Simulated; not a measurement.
# Li3Sb: the band gap up the ladder of functionals

The task here is to estimate one member of a computed series from the others.

The runs shown are made with an electronic-structure code. PAW datasets, plane waves. No spin polarisation and no zero-point or thermal motion.

### The cell

The cell was relaxed beforehand with r2SCAN.

It is cubic, Fm-3m (No. 225); a = 6.543 Å in the conventional setting, 17.51 Å³ an atom. Near Li stand 4 Li at 2.83 Å and 4 Sb at 2.83 Å; near Li stand 8 Li at 2.83 Å; near Sb stand 8 Li at 2.83 Å.

As a file:

```cif
data_structure
_symmetry_space_group_name_H-M 'Fm-3m'
_symmetry_Int_Tables_number 225
_cell_length_a 6.5429
_cell_length_b 6.5429
_cell_length_c 6.5429
_cell_angle_alpha 90.000
_cell_angle_beta 90.000
_cell_angle_gamma 90.000
_cell_volume 280.10
loop_
_atom_site_label
_atom_site_type_symbol
_atom_site_symmetry_multiplicity
_atom_site_Wyckoff_symbol
_atom_site_fract_x
_atom_site_fract_y
_atom_site_fract_z
_atom_site_occupancy
Li1 Li 8 c 0.25000 0.75000 0.75000 1
Li2 Li 4 b 0.50000 0.00000 0.00000 1
Sb1 Sb 4 a 0.00000 0.00000 0.00000 1
```

The first run:

Contents of input.yaml:

```yaml
crystal:
  lattice:
    - [0.0, 3.2714634315, 3.2714634315]
    - [3.2714634315, 0.0, 3.2714634315]
    - [3.2714634315, 3.2714634315, 0.0]
  atoms:
    - { symbol: Li, position: [0.25, 0.25, 0.25] }
    - { symbol: Li, position: [0.75, 0.75, 0.75] }
    - { symbol: Li, position: [0.5, 0.5, 0.5] }
    - { symbol: Sb, position: [0.0, 0.0, 0.0] }
kpoints:
  mp_grid: { grid: [8, 8, 8] }
  band_path:
    path:
      - [[0.0, 0.0, 0.0], [0.5, 1.460175661722e-36, 0.5], [0.625, 0.25, 0.625]]
      - [[0.375, 0.375, 0.75], [0.0, 0.0, 0.0], [0.5, 0.5, 0.5], [0.5, 0.25, 0.75], [0.5, 1.460175661722e-36, 0.5]]
    npoints: 10
hamiltonian:
  xc: pbe
scf:
  occupations: { method: fermi_dirac, width: 0.02 }
  n_extra_bands: 5
output:
  forces: true
  stress: true
  eigenvalues: true
  write_density: true
  write_potential: true
  elf: true
  volumetric_format: npy
```

Command:

```
> dft run input.yaml --threads 2 --pin off --max-ram 2211MiB --backend cpu --events-out ev --progress --plain --runs-dir out
```

Steps of the session up to this table: PBE bands along the symmetry lines; r2SCAN; HSE06 at the same geometry; PBE+SOC; Single point with PBE0; LDA at the same geometry; Quasiparticle levels, G0W0@PBE; One-shot GW from PBE; Single point with DDH-PBE0; Single point with HSE06+SOC; Single point with LC-ωPBE; r2SCANh at the same geometry.

One of the session's tables, all rows but one given; the rest of the session is left out.

```
                     level  gap (eV)
                       PBE      0.71
                    r2SCAN      1.10
                     HSE06      1.19
                   PBE+SOC         ?
                      PBE0      1.79
                       LDA      0.73
G0W0@PBE (209 empty bands)      1.31
G0W0@PBE (518 empty bands)      1.39
                  DDH-PBE0      1.12
                 HSE06+SOC      0.98
                   LC-ωPBE      5.02
                   r2SCANh      1.47
```

Estimate the missing values for PBE+SOC.

The run gave: gap (eV): 0.52. In the column «gap (eV)» it is the lowest.

Meshes: PBE 8×8×8, r2SCAN 8×8×8, HSE06 6×6×6, PBE+SOC 8×8×8, PBE0 6×6×6, LDA 8×8×8, DDH-PBE0 6×6×6, HSE06+SOC 4×4×4, LC-ωPBE 6×6×6, r2SCANh 6×6×6.

What this shows: PBE+SOC gives the least gap, 0.52 eV, and LC-ωPBE the largest, 5.02 eV. Against G0W0@PBE, PBE is short by 0.68 eV, at 51 % of it, and r2SCAN 79 %. PBE0 lies 0.60 eV above HSE06, which differs from it by screening the long-range exchange. G0W0 here is at a finite number of bands, screening cutoff and k mesh, not at the basis limit.

Limits of these values: Warnings in the runs' records: stress scf threshold loose, stress exchange threshold loose.

Run times: 12 timed runs behind this (inputs of 4 atoms) needed 1.4 s to 3.2 min of wall time each (median 62 s), on 2 threads of Arm Neoverse V2. Among them: LDA single point, 1.4 s; PBE band structure, 2 s; r2SCAN single point, 3.4 s; PBE0 single point, 84 s; HSE06 single point, 84 s; r2SCANh single point, 2.2 min. Each time covers all that its run computed. The hosts were shared, and the program was a development build.
